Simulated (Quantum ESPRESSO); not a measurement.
# LaSb (Fm-3m) in Quantum ESPRESSO: further runs, part 5 of 5

Quantum ESPRESSO 7.5. Earlier steps stand in the parts before.

### Step 7. Overview

```csv
task,level,k mesh,smearing,q mesh,mesh quality,gap on the mesh (eV),pressure (GPa)
phonons,AM05,7 × 7 × 7,cold 0.2 eV,-,not flagged,none,0.0
phonons,WC,7 × 7 × 7,cold 0.2 eV,-,not flagged,none,0.0
phonons,BLYP,7 × 7 × 7,cold 0.2 eV,-,not flagged,none,0.0
phonons,vdW-DF-cx,7 × 7 × 7,cold 0.2 eV,-,not flagged,none,0.0
phonons and electron-phonon coupling,PBE,4 × 4 × 4,methfessel-paxton 0.272 eV,4 × 4 × 4,coarse,none,0.0
```

Alike in all rows: potentials or basis GBRV 1.5 PBE; no spin polarisation; cell relaxed; cutoff (eV) 612.

Caveats: some runs use coarse meshes; the potentials were made for another functional, which shifts forces and pressure (some runs); the mesh is thin for the phonons of a metal (some runs); λ from interpolated matrix elements is rough: modes that symmetry makes equal can differ by tens of percent (some runs).

Total energies depend on the potentials used, so only differences within one code and one set of settings carry meaning.

Timing: the Quantum ESPRESSO run behind this (2 atoms in its input) took 31 min (wall time) on 4 MPI ranks of Intel Xeon Platinum 8259CL (Skylake/Cascade Lake). The host was shared with other jobs.
